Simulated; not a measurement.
## ZnHgTe2: do energies and stresses tell the same story?

Level of theory: DFT PBE, scalar-relativistic, plane waves, PAW.

Settings: cutoff 420 eV, Γ-centred mesh 10×10×8 on the computed 4-atom cell, Gaussian smearing of 0.10 eV; no spin polarisation.

Relaxed cell: P-4m2, a = 4.521 Å, b = 4.521 Å, c = 6.452 Å, α = 90.00°, β = 90.00°, γ = 90.00°, 4 atoms in the primitive cell. Whether it is the stable form of this composition wasn't checked.

Energies at zero smearing and pressures from the stress tensor, at volumes with shape and atoms relaxed:
```tsv
V (Å³/atom)	E − E(first) (meV/atom)	P (GPa)
30.986	0.00	2.75
31.974	-12.18	1.25
32.963	-15.89	-0.01
33.952	-12.52	-1.06
34.941	-3.18	-1.94
```

**Question.** Check P = −dE/dV between neighbouring volumes, and get the bulk modulus from the pressures alone.

**Answer.** With 1 eV/Å³ = 160.2 GPa:
```csv
middle V (Å³/atom),−ΔE/ΔV (GPa),mean P (GPa)
31.480,1.973,1.997
32.469,0.602,0.621
33.458,-0.547,-0.532
34.447,-1.513,-1.499
```

The two differ by 0.02 GPa at most. The mean of two end pressures misses the average over a step by about ΔV² P″/12, up to 0.02 GPa here; with that taken off 0.00 GPa remains. Around V = 32.963 Å³/atom, the two neighbours give B = −V ΔP/ΔV = 32.963 × 2.31 / 1.978 = 38.4 GPa, against B0 = 38.3 GPa from the Birch–Murnaghan fit of the energies.

Spin–orbit coupling is left out, which can shift energies with elements as heavy as these.

Wall-clock times with 4 atoms in the input, where recorded: PBE cell relaxation, 2.3 min; PBE fixed-volume relaxation (4 runs), 2.4 to 4.1 min each; PBE single point, 4.5 min. They ran on one thread (processor not recorded). Each time covers all that its run computed. The program was a development build.
